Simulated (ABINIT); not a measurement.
Crystal: TiSeS.

```
CELL_PARAMETERS angstrom
3.48827 0.00000 0.00000
-1.74413 3.02093 0.00000
0.00000 0.00000 6.18189
ATOMIC_POSITIONS crystal
Se 0.66667 0.33333 0.24321
Ti 0.33333 0.66667 0.98598
S 0.00000 0.00000 0.77081
```

The cell comes from a database or a generator and needn't be the stable form of this composition.

```yaml
Program: ABINIT 10.8.3 (patched build)
Task: relaxation of cell and atoms
Functional: LDA
Potentials_or_basis: JTH PAW LDA v2.0
Cutoff: 544 eV
k_mesh: 9 × 9 × 5
Occupations: fermi-dirac, width 0.05 eV
Spin: no spin polarisation
```

At the start: pressure -5.0 GPa; volume 21.71 Å³/atom.

**Question.** Where does the relaxation end?

**Answer.** Over 14 steps the energy falls by 41.1 meV/atom and the volume is 18.64 Å³/atom (-14.2 %); space group P3m1 (No. 156, to 0.05 Å).

The path:
```csv
step,energy change (eV),largest force (eV/Å),pressure (GPa),volume (Å³)
1,0.0000,0.2984,-5.04,65.14
2,-0.0297,0.1277,-3.71,64.14
3,-0.0639,0.4194,0.15,61.49
4,-0.0673,0.3780,0.05,61.41
5,-0.0837,0.1348,-0.32,60.20
6,-0.0849,0.1058,-0.32,60.04
7,-0.0961,0.1591,-0.20,58.59
8,-0.1051,0.3928,0.16,57.00
9,-0.1118,0.4285,0.12,56.36
10,-0.1175,0.3945,0.19,55.48
11,-0.1209,0.2601,-0.12,56.11
12,-0.1230,0.0808,0.00,56.10
13,-0.1234,0.0110,0.03,55.93
14,-0.1234,0.0022,0.01,55.91
```

Final structure:
```
CELL_PARAMETERS angstrom
3.37801 0.00000 0.00000
-1.68900 2.92544 0.00000
0.00000 0.00000 5.65719
ATOMIC_POSITIONS crystal
Se 0.66667 0.33333 0.26863
Ti 0.33333 0.66667 0.98553
S 0.00000 0.00000 0.74584
```

The LDA cell relaxation behind this (3 atoms in its input) took 16 min of wall time on one thread of Arm Neoverse V1. The command was `abinit run.abi > log 2>&1`. The host was shared with other jobs, which can slow a run.
